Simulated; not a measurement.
**MgSe: from pressures at one cell to lattice constants**

```
CELL_PARAMETERS angstrom
0.00000 2.72550 2.72550
2.72550 0.00000 2.72550
2.72550 2.72550 0.00000
ATOMIC_POSITIONS crystal
Mg 0.00000 0.00000 0.00000
Se 0.50000 0.50000 0.50000
```

The cell is COD entry 9008673, as deposited and not checked against the literature; nothing was relaxed. It is an old determination, and later ones may differ.

All-electron LAPW, scalar-relativistic.

The runs use a Γ-centred 8×8×8 k mesh, Fermi–Dirac smearing of 0.02 eV, basis error target 1 meV/atom, no spin polarisation.

With PBE, a Birch–Murnaghan fit over five volumes gives V0 = 20.89 Å³/atom, B0 = 60.6 GPa and B0′ = 4.12. At the listed cell (20.25 Å³/atom) the functionals give these pressures:

```tsv
functional	P (GPa)
PBE	2.03
LDA	-2.10
PBEsol	-0.05
r²SCAN	0.77
```

Task: Taking the stiffness at this cell, B = B0 + B0′P = 69.0 GPa, to hold for all functionals, estimate each one's zero-pressure volume for this shape.

Result: Murnaghan's form from the cell, V0 = V (1 − B0′P/B)^(−1/B0′), gives LDA 19.67, PBEsol 20.23, r²SCAN 20.48 Å³/atom, against 20.89 for PBE; in length, LDA -2.0 %, PBEsol -1.1 %, r²SCAN -0.7 % from PBE. Each functional's own stiffness differs, by 20 to 30 % at times, and the shifts of volume are uncertain by as much.

Task: A second PBEsol run at V/V(cell) = 0.96 gives 2.81 GPa. Use both PBEsol points to improve its estimate.

Result: The mean modulus over that step is −ΔP/Δln V = 70 GPa. A Murnaghan curve with the same B0′ through both points has B0 = 65 GPa and V0 = 20.23 Å³/atom, which confirms the first estimate of 20.23.

Cost: 9 timed runs behind this (inputs of 2 atoms) took 4.1 to 12 s of wall time each (median 5.6 s), on one thread of Arm Neoverse V1. Launch command: `dft run input.yaml --threads 1 --pin off --max-ram 2048MiB --backend cpu --events-out ev --progress --plain --runs-dir out`. The hosts were shared, and the program was a development build.
